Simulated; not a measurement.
LiHg, DFT, r2SCAN, all-electron PAW with datasets made for the crystal, scalar-relativistic, run on 1 thread of Intel(R) Xeon(R) 6975P-C (Granite Rapids) on a shared host.

Structure from Materials Project entry mp-2012 (possibly hypothetical), not relaxed further. The listed cell was then made from it by scaling, straining or moving an atom.

Command: `dft run input.yaml --threads 1 --pin off --max-ram 2048MiB --backend cpu --events-out ev --progress --plain --runs-dir out`

```yaml
crystal:
  lattice:
    - [3.2345121613, 0.0, 0.0]
    - [0.0, 3.2345121613, 0.0]
    - [0.0, 0.0, 3.2345121613]
  atoms:
    - { symbol: Li, position: [0.5, 0.5, 0.5] }
    - { symbol: Hg, position: [0.0, 0.0, 0.0] }
kpoints:
  mp_grid: { grid: [10, 10, 10] }
scf:
  occupations: { method: fermi_dirac, width: 0.05 }
hamiltonian:
  xc: r2scan
  pseudopotentials: { kind: all_electron, datasets: crystal }
output:
  forces: true
  stress: true
  eigenvalues: true
  efg: { contact_densities: true }
```

**Question.** How large is the problem that the program sets up?

**Answer.** 56 irreducible k-points, 341 plane waves at Γ, 15 bands.

**Question.** Estimate the wall time and the peak memory.

**Answer.** 6.8 s of wall time for 10 SCF iterations, with a peak of 0.56 GiB. Times on shared machines scatter by tens of per cent.

**Question.** And the same cell and mesh by full-potential LAPW, asked for forces, stress, eigenvalues, on the same hardware?

**Answer.** 8.2 s, peak memory 0.47 GiB.

**Question.** And the same cell and mesh by PAW (frozen-core files), asked for forces, stress, eigenvalues, efg, on the same hardware?

**Answer.** 3.4 s, peak memory 0.48 GiB.
